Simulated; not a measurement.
# La2Co2Se2O3 (I4/mmm): magnetic orders compared, part 2 of 3

Aim: compare the state of La2Co2Se2O3 (I4/mmm) with parallel moments with one other state at the same geometry.

DFT PBE+U (U_eff = 3.3 eV on Co 3d), scalar-relativistic, plane waves, PAW.

### 3 Antiferromagnetic, in the cell as typed

Contents of input.yaml:

```yaml
crystal:
  lattice:
    - [-2.0516286306, 2.0516286306, 9.3735795754]
    - [2.0516286306, -2.0516286306, 9.3735795754]
    - [2.0516286306, 2.0516286306, -9.3735795754]
  atoms:
    - { symbol: La, position: [0.6848383282, 0.6848383282, 0.0] }
    - { symbol: La, position: [0.3151616718, 0.3151616718, 0.0] }
    - { symbol: Co, position: [0.0, 0.5, 0.5], spin: 3.0 }
    - { symbol: Co, position: [0.5, 0.0, 0.5], spin: -3.0 }
    - { symbol: Se, position: [0.0955323822, 0.0955323822, 0.0] }
    - { symbol: Se, position: [0.9044676178, 0.9044676178, 0.0] }
    - { symbol: O, position: [0.25, 0.75, 0.5] }
    - { symbol: O, position: [0.75, 0.25, 0.5] }
    - { symbol: O, position: [0.5, 0.5, 0.0] }
basis:
  ecutwfc: 420
  ecutrho_ratio: 4
kpoints:
  mp_grid: { grid: [6, 6, 6] }
hamiltonian:
  xc: pbe
  hubbard: { sites: [{ species: Co, l: d, u_eff: 3.3 }] }
scf:
  occupations: { method: gaussian, width: 0.05 }
  lower_state_search: "off"
output:
  forces: true
  stress: true
  eigenvalues: true
  populations: true
  hubbard: { sites: [{ species: La, l: f }, { species: Co, l: d }] }
magnetization:
  spin_polarized: true
checkpoint:
  read: start.run
  write: ck
  compress: false
  write_wavefunctions: false
  write_every: 100000
```

The run starts from a saved state of the same cell, the folder start.run.

Command:

```
$ dft run input.yaml --threads 4 --pin off --max-ram 10240MiB --backend cpu --events-out ev --progress --plain --runs-dir out
```

What it wrote:

```text
Warning: RAYON_NUM_THREADS=4 ignored (pool sized by the plan → 4); use --threads N
basis.fft_grid_basis auto: the FFT boxes are laid along the combinations [[1, 0, 1], [0, 1, 1], [0, 0, 1]] of the cell's own vectors, 4.103, 4.103 and 9.812 Å long. The dense box has 30×30×72 points. Along the cell's own vectors, as sized, it would have 72×72×72, 5.76 times as many. Of the 8 symmetry operations that the crystal satisfies within crystal.symmetry.tolerance (time reversal apart; of a slab, those that keep its plane) the dense box along the cell's own vectors carries 8, and the one as laid loses 6 of those. basis.fft_grid_basis: typed keeps the cell's own vectors: state it where this run's energies or levels are differenced outside the engine with another run's, or held beside a run that keeps those vectors.
La: projections on atomic orbitals take those of the free atom [Kr 4d10] 4f0 5s2 5p6 5d1 6s2, of charge +0.00 (hamiltonian.pseudopotentials.projection_atoms); the dataset's partial waves leave at most 1.9e-5 of an orbital's norm unspanned inside its sphere
Co: projections on atomic orbitals take those of the free atom [Ne] 3s2 3p6 3d7 4s2, of charge +0.00 (hamiltonian.pseudopotentials.projection_atoms); the dataset's partial waves leave at most 1.4e-6 of an orbital's norm unspanned inside its sphere
Se: projections on atomic orbitals take those of the free atom [Ar] 3d10 4s2 4p4, of charge +0.00 (hamiltonian.pseudopotentials.projection_atoms); the dataset's partial waves leave at most 2.3e-6 of an orbital's norm unspanned inside its sphere
O: projections on atomic orbitals take those of the free atom [He] 2s2 2p4, of charge +0.00 (hamiltonian.pseudopotentials.projection_atoms); the dataset's partial waves leave at most 1.9e-8 of an orbital's norm unspanned inside its sphere
Engine: dft, x86_64-unknown-linux-gnu
Pseudopotentials: kind: paw
Pseudopotential: La, paw, valence charge 11, recommended cutoff 420 eV (normal), La.paw
Pseudopotential: Co, paw, valence charge 17, recommended cutoff 420 eV (normal), Co.paw
Pseudopotential: Se, paw, valence charge 16, recommended cutoff 420 eV (normal), Se.paw
Pseudopotential: O, paw, valence charge 6, recommended cutoff 420 eV (normal), O.paw
Functional definition: PBE
  parameter kappa = 0.804
  parameter beta = 0.06672455060314922
  exchange = pbe_x(kappa = kappa, mu = beta*pi^2/3)
  correlation = pbe_c(beta = beta)
Crystal: 9 atoms, lattice volume = 157.820 Å³
Basis set: ecut = 420 eV, 3091 PW (Γ), FFT grids on a1+a3, a2+a3, a3, exchange–correlation on 60×60×144 points (8 copies of the dense FFT grid, shifted against one another)
Bands: 68, of which v1, the nominal top of the filled ones, is band 53 counted from 1 (52 counted from 0)
Symmetry: 8 space group operations
Space group: Immm (ITA 71), of the structure as read, at distance tolerance 5.4e-5 Å
Magnetic group: BNS 139.535 (UNI 1195), of the structure as read, at distance tolerance 5.4e-5 Å
k-points: 46 of 216
Non-local potential: La, projectors of the file, l = 0: 3, l = 1: 2, l = 2: 2, l = 3: 3
Non-local potential: Co, projectors of the file, l = 0: 3, l = 1: 2, l = 2: 3, l = 3: 1
Non-local potential: Se, projectors of the file, l = 0: 2, l = 1: 2, l = 2: 3, l = 3: 1
Non-local potential: O, projectors of the file, l = 0: 2, l = 1: 2, l = 2: 1
PAW form: soft (Blöchl's): semilocal exchange-correlation on the pseudo side does not see the compensation charge
PAW one-centre angular grid: La, 590 points (default); XC on 64 Gauss nodes
PAW one-centre angular grid: Co, 590 points (default); XC on 64 Gauss nodes
PAW one-centre angular grid: Se, 590 points (default); XC on 64 Gauss nodes
PAW one-centre angular grid: O, 110 points (default); XC on 64 Gauss nodes
Initial density: read from a saved state, or passed on in memory by an earlier SCF of this step, an earlier step, the calling program or the single point that the run made first
Starting moments: Σ|m| = 6 μB on 2 of 9 sites; this step starts from the density that it was given
Initial wavefunctions: pseudopotential atomic-orbital guess
Functional: x = pbe(κ = 0.804, μ = 0.2195149727645171), c = pbe(β = 0.06672455060314922)
iter 1 solved again at ethr=7.51e-8 eV; its pass at ethr=3.10e-3 eV (dr2=7.96e-5 eV) is discarded
SCF iter   1: F=—  HF=-35400.242548 eV  |F-HF|=—  |Δ(HF+E_count)|=         —  Δρ=1.79e-5 (↑1.79e-5 ↓1.79e-5)  dr2=9.26e-7  dr2_m=2.08e-7  M=0.000 μB ∫|m|=5.495 μB  β_m=0.30  ethr=7.51e-8  ⟨swp⟩=4.0  Hψ=42552  notcnv=0
preconditioner: auto → Resta (q_TF=auto, 2.553 Å⁻¹)  ε∞=6.4  [insulator: Δε(μ)=1.423 eV  Ē_g=10.290 eV  σ=0.050 eV  W_gap=1.00  n_scr=50 (ndim 8)  ℏωp=24.0 eV  f_vac=0.000  D(μ)=0.00/eV (n_scr^D=0)  ε∞_Penn≈6.4]
spin=Collinear: Resta preconditioning applied to the charge; magnetization (m = ρ↑ − ρ↓) channel mixes plain (no charge-response kernel on spin).
SCF iter   2: F=—  HF=-35400.242548 eV  |F-HF|=—  |Δ(HF+E_count)|=   5.16e-7  Δρ=1.32e-5 (↑1.32e-5 ↓1.32e-5)  dr2=4.30e-7  dr2_m=1.19e-7  M=0.000 μB ∫|m|=5.495 μB  β_m=0.65  ethr=8.74e-10  ⟨swp⟩=2.0  Hψ=9458  notcnv=0
SCF iter   3: F=-35400.242549 eV  HF=-35400.242549 eV  |F-HF|=3.49e-8  |Δ(HF+E_count)|=   3.71e-7  Δρ=4.23e-6 (↑4.23e-6 ↓4.21e-6)  dr2=6.81e-8  dr2_m=3.97e-9  M=0.000 μB ∫|m|=5.495 μB  ethr=9.43e-11  ⟨swp⟩=5.5  Hψ=26067  notcnv=0
SCF 1 converged in 3 iterations: F = -35400.242549 eV  dr2 = 6.81e-8
SCF converged after 3 iterations
Magnetization: 0.0000 μB (53.0000 up, 53.0000 down)
Absolute magnetization: 5.4986 μB (∫|ρ↑−ρ↓|, with the PAW one-centre terms)
Spin contamination: 2.9621 ħ² per cell (⟨S²⟩ above its minimum at these occupations)
Per-site moments (μB) at R_I (Å): [(2.2573302764233978e-8, 0.9849578734008678), (2.2573302904241695e-8, 0.9849578734008678), (2.422482328593026, 0.8462968101224999), (-2.4224839297471923, 0.8462968101224999), (4.0854573527605114e-7, 1.1233883355696423), (4.0854573505313075e-7, 1.1233883355696423), (1.4807432883219055e-8, 0.9849578734008678), (1.4807432757233042e-8, 0.9849578734008678), (7.0771247514068e-7, 0.8462968101224999)]
Free energy (F): -35400.242549 eV
Harris-Foulkes:  -35400.242549 eV  (|F-HF|=3.49e-8)
Internal energy: -35400.242549 eV  (E = F + TS)
E sigma→0 (E₀):  -35400.242549 eV
Fermi energy:    11.380540 eV
--- Per-component energies (eV) ---
  E_band       = -1463.172964
  E_kinetic    = 2033.603943
  E_local      = -16496.381949  (includes V_loc(G=0)·N_el)
  E_nonlocal   = 73.573270
  E_hartree    = 7453.439098
  E_xc         = -1021.495440
  E_vxc        = -1177.488501  (∫ρ·V_xc dr)
  E_hubbard    = 1.392364  (on-site DFT+U / exact-exchange correction)
  E_vhub       = -21.549804  (the Hubbard potential's part of the band-sum identity)
  E_paw        = -18167.477400  (= ΣΔE_a)
  E_vpaw       = -781.807293  (= ΣTr[D̂ρ^β])
  E_aug_tail   = 0.006236  (compensation charges beyond the density's cutoff)
  E_ewald      = -9276.902672
  E_smearing   = -0.000000  (= −TS)
  E_closure    = -0.000000  (closes the sum)
  Σ components = -35400.242549   (vs F -35400.242549, Δ=0.00e0)
--- Forces (eV/Å), atoms counted from 1 ---
  atom   1  La     0.00000000     0.00000000    -0.04385171
  atom   2  La    -0.00000000     0.00000000     0.04385171
  atom   3  Co     0.00000000     0.00000000    -0.00000000
  atom   4  Co     0.00000000     0.00000000    -0.00000000
  atom   5  Se     0.00000000     0.00000000    -0.10361601
  atom   6  Se    -0.00000000     0.00000000     0.10361601
  atom   7  O      0.00000000     0.00000000     0.00000008
  atom   8  O     -0.00000000     0.00000000    -0.00000008
  atom   9  O      0.00000000     0.00000000     0.00000000
  max |Σ_I F_I| component: 6.41e-28 eV/Å
--- Stress (GPa, compression-positive) ---
       -0.139594      -0.000000       0.000000
       -0.000000      -0.139598      -0.000000
        0.000000      -0.000000      -0.586162
  P = ⅓ Tr σ = -0.2885 GPa (-2.885 kbar)
--- Band table (eV; the first three rows and the last of 92) ---
[... 4 lines left out ...]
Occupation matrices written to <dir>
--- Löwdin populations: 9 sites ---
  site symbol       q [e]    m [muB]
     0     La     10.2152     0.0000
     1     La     10.2152     0.0000
     2     Co     15.9503     2.5634
     3     Co     15.9503    -2.5634
     4     Se     16.6356     0.0000
     5     Se     16.6356     0.0000
     6      O      6.5060     0.0000
     7      O      6.5060     0.0000
     8      O      7.0172     0.0000
  spilling = 0.003476 (of n_electrons = 106.000000)
--- Occupation matrices: 4 shells (run DFT+U table (all-electron-ortho-atomic); ε = 7.32e-3) ---
  La0 f_4F: site group C4v (4mm)
  La0 f_4F up     Tr n = 0.1342  λ = 0.012 0.012 0.018 0.021 0.021 0.021 0.030  [6× xz2 0.17 E(0.67) | z(x2-y2) 1.00 B1(1.00)]
  La0 f_4F dn     Tr n = 0.1342  λ = 0.012 0.012 0.018 0.021 0.021 0.021 0.030  [6× xz2 0.17 E(0.67) | z(x2-y2) 1.00 B1(1.00)]
  La1 f_4F: site group C4v (4mm)
  La1 f_4F up     Tr n = 0.1342  λ = 0.012 0.012 0.018 0.021 0.021 0.021 0.030  [6× xz2 0.17 E(0.67) | z(x2-y2) 1.00 B1(1.00)]
  La1 f_4F dn     Tr n = 0.1342  λ = 0.012 0.012 0.018 0.021 0.021 0.021 0.030  [6× xz2 0.17 E(0.67) | z(x2-y2) 1.00 B1(1.00)]
  Co2 d_3D: site group D2h (mmm)
  Co2 d_3D up     Tr n = 4.9652  λ = 0.985 0.994 0.994 0.994 0.999  [x2-y2 0.71 Ag(1.00) | 4× xz 0.25 Ag(0.25)]
  Co2 d_3D dn     Tr n = 2.4089  λ = 0.071 0.181 0.183 0.984 0.991  [yz 1.00 B2g(1.00) | 2× xz 0.50 Ag(0.50) | z2 0.94 Ag(1.00) | xy 1.00 B1g(1.00)]
  Co3 d_3D: site group D2h (mmm)
  Co3 d_3D up     Tr n = 2.4089  λ = 0.071 0.181 0.183 0.984 0.991  [xz 1.00 B2g(1.00) | 2× yz 0.50 Ag(0.50) | z2 0.94 Ag(1.00) | xy 1.00 B1g(1.00)]
  Co3 d_3D dn     Tr n = 4.9652  λ = 0.985 0.994 0.994 0.994 0.999  [x2-y2 0.71 Ag(1.00) | 4× xz 0.25 Ag(0.25)]
  Tr n, λ and their labels are of the run-group-symmetrised matrices; stabiliser: 16 of 32 elements of G0×{1,Θ} (closed), max defect 1.9e-6 at τ = 1.6e-3
```

It took 18 s on 4 threads of Intel Xeon Platinum 8259CL at 2.50GHz (Skylake/Cascade Lake), shared host; peak memory 1.4 GiB.

This gives: volume 17.536 Å³/atom, pressure -0.29 GPa, mesh gap 1.42 eV, moments in the atoms' spheres Co 2.42, -2.42 μB.

In this order, neighbours among magnetic atoms: 0 of 4 parallel, 4 of 4 parallel (shell by shell, nearest first).

### 4 The orders side by side

| order | above the lowest (meV/atom) | largest moment (μB) | pressure (GPa) | gap on the mesh (eV) | order kept |
| --- | --- | --- | --- | --- | --- |
| ferromagnetic | 4.7 | 2.45 | 0.0 | 1.47 | yes |
| antiferromagnetic, in the cell as typed | 0.0 | 2.42 | -0.3 | 1.42 | yes |

The first row is the run of the earlier session that started with parallel moments (-3933.3556 eV/atom).

The work goes on in this order: antiferromagnetic, in the cell as typed, the lowest.

(Continued in part 3 of 3.)
